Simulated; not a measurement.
Input and command of a calculation (plane waves; scalar-relativistic PAW potentials unless the input names others):

```yaml
crystal:
  lattice:
    - [4.0125456554, 0.0, 0.0]
    - [-2.0062728277, 3.4749664715, 0.0]
    - [0.0, 0.0, 26.3715170691]
  atoms:
    - { symbol: As, position: [0.0, 0.0, 0.3223174449], spin: 2.0 }
    - { symbol: Al, position: [0.3333333334, 0.6666666667, 0.3533758573] }
    - { symbol: As, position: [0.3333333334, 0.6666666667, 0.4465510944] }
    - { symbol: Al, position: [0.668760457, 0.3375209141, 0.476213591] }
    - { symbol: As, position: [0.5742085009, 0.1484170018, 0.5684866719] }
    - { symbol: Al, position: [-0.136737519, -0.273475038, 0.6174283123] }
    - { symbol: C, position: [0.1466404344, 0.2932808688, 0.6140734754], spin: 2.0 }
basis:
  ecutwfc: 420
kpoints:
  mp_grid: { grid: [9, 9, 1] }
hamiltonian:
  xc: pbesol
scf:
  occupations: { method: gaussian, width: 0.05 }
  max_iter: 80
output:
  forces: true
  eigenvalues: true
efield:
  axis: 3
  dipole_correction: true
  ramp_width: 0.04
```

```bash
dft run input.yaml --threads 2 --pin off --max-ram 5120MiB --backend cpu --events-out ev --progress --plain --runs-dir out
```

**Question.** Will this input run?

**Answer.** The program refuses it, because of a moment without spin polarisation (magnetization: {"spin_polarized": true} → not typed; crystal.atoms[0].spin: not typed → 2.0). With the sound run's settings it is accepted.

Abridged log:
```
Error: inconsistent input (magnetization.spin_polarized): false but per-atom `spin:`, `per_species`, `initial_magnetization`, `magnetic_field`, or `spin_locking` is set
```